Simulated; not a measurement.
Crystal: MnO2.

```
Mn O
1.0
     2.85496    0.00000    0.00000
    -1.42748    2.47246    0.00000
     0.00000    0.00000   10.22174
Mn O
2 4
Direct
  0.00000 0.00000 0.50000
  0.00000 0.00000 0.00000
  0.66667 0.33333 0.40686
  0.66667 0.33333 0.09314
  0.33333 0.66667 0.59314
  0.33333 0.66667 0.90686
```

Measurements of this composition are mostly on another form, of space group No. 136.

Base run:

- Program: an electronic-structure code
- Functional: PBEsol
- Potentials or basis: built-in PAW
- Cutoff: 420 eV (not typed: the program's choice for these potentials)
- k mesh: 9 × 9 × 3
- Occupations: fermi-dirac, width 0.05 eV
- Spin: collinear spin, ferromagnetic start
- Starting moments: [8.0, 8.0, 0.0, 0.0, 0.0, 0.0] μB
- Fixed moment: 16 μB

Its results: pressure 80.5 GPa; site moments Mn +3.84; O +1.32 μB; largest force 4.108 eV/Å.

Task: The run is repeated on the same cell with these changes: fixed moment from 16 μB to 8 μB; moments at the start from [8.0, 8.0, 0.0, 0.0, 0.0, 0.0] to [4.0, 4.0, 0.0, 0.0, 0.0, 0.0]. What comes out?

Result: Pressure 11.2 GPa; site moments Mn +2.78; O +0.33 μB; largest force 0.381 eV/Å.

Caveats: the total moment is fixed, so each spin has its own Fermi level; only a ferromagnetic start was run, and an antiferromagnetic order may lie lower in energy; the PAW data sets come from PBE, with cores solved anew for the run's functional, which leaves a small shift of forces and pressure; the thresholds are loose for stress; the pressure on the cell as given is tens of GPa (some runs); forces of over 1 eV/Å show positions far from the minimum, so gaps and moduli don't describe the material at rest (some runs).

Of two timed runs behind this (PBEsol single point; inputs of 6 atoms), the shorter needed 1.9 s of wall time and the longer 2.1 s, on 2 threads of AMD EPYC 9R45 (Zen 5). Launch command: `dft run input.yaml --threads 2 --pin off --max-ram 5632MiB --backend cpu --events-out ev --progress --plain --runs-dir out`. The hosts were shared, so the times are rough. The program was a development build.
